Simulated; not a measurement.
## PbS under changes of volume

One of the cells (26.664 Å³/atom); the others are scaled copies at fixed shape and fractional positions:

```
Pb S
1.0
     2.07995   -5.99130    0.00000
     2.07995    5.99130    0.00000
     0.00000    0.00000    4.27932
Pb S
2 2
Cartesian
  2.0800 4.4268 1.0698
  2.0800 -4.4268 3.2095
  2.0800 1.7399 1.0698
  2.0800 -1.7399 3.2095
```

Measurements of this composition are mostly on another form, of space group No. 225.

| Quantity | Value |
| --- | --- |
| Program | unnamed code |
| Functional | r2SCAN |
| Potentials or basis | all-electron LAPW, scalar-relativistic |
| Cutoff | 202 eV (chosen from the basis error) |
| Basis error allowed | 0.002 eV/atom |
| k mesh | 7 × 7 × 6 |
| Occupations | fermi-dirac, width 0.05 eV |
| Spin | no spin polarisation |

| volume (Å³/atom) | energy over the lowest point (meV/atom) | pressure (GPa) | gap on the mesh (eV) | largest force (eV/Å) |
| --- | --- | --- | --- | --- |
| 25.064 | 18.25 | 3.9 | 1.38 | 0.408 |
| 25.597 | 7.70 | 2.5 | 1.44 | 0.258 |
| 26.130 | 1.77 | 1.1 | 1.49 | 0.119 |
| 26.664 | 0.00 | 0.0 | 1.53 | 0.038 |
| 27.197 | ? | ? | ? | ? |
| 27.730 | 7.32 | -2.1 | 1.60 | 0.246 |
| 28.263 | 15.68 | -2.9 | 1.62 | 0.352 |

Task: What does the run at 27.197 Å³/atom give?

Result: Energy over the lowest point 1.98 meV/atom; pressure -1.1 GPa; gap on the mesh 1.57 eV; largest force 0.133 eV/Å.

Worked out: A Birch-Murnaghan fit of order 3 (a polynomial in V^(-2/3)) to the other rows has its minimum at 26.64 Å³/atom with B0 = V·E''(V) = 56 GPa and B' = 4.3 at fixed shape and positions, which overstates the stiffness. It gives 1.98 meV/atom at 27.197 Å³/atom, against the run's 1.98, and -dE/dV = -1.1 GPa, against -1.1. A parabola through the other rows of the gap, of slope 1.67 eV per unit of ln V there, gives 1.57 eV, against the run's 1.57.

Energies are extrapolated to zero smearing.

Caveats: spin-orbit coupling is left out, which as a rule narrows the gap of such compounds by several tenths of an eV; an odd mesh through Γ misses points on the zone boundary, where band edges often lie.

Time and hardware: 7 timed runs behind this (r2SCAN single point; inputs of 4 atoms) took 33 to 35 s of wall time each (median 34 s), on 2 threads of Arm Neoverse V1. Launch command: `dft run input.yaml --threads 2 --pin off --max-ram 6144MiB --backend cpu --events-out ev --progress --plain --runs-dir out`. The hosts were shared, so the times are rough. The program was a development build.
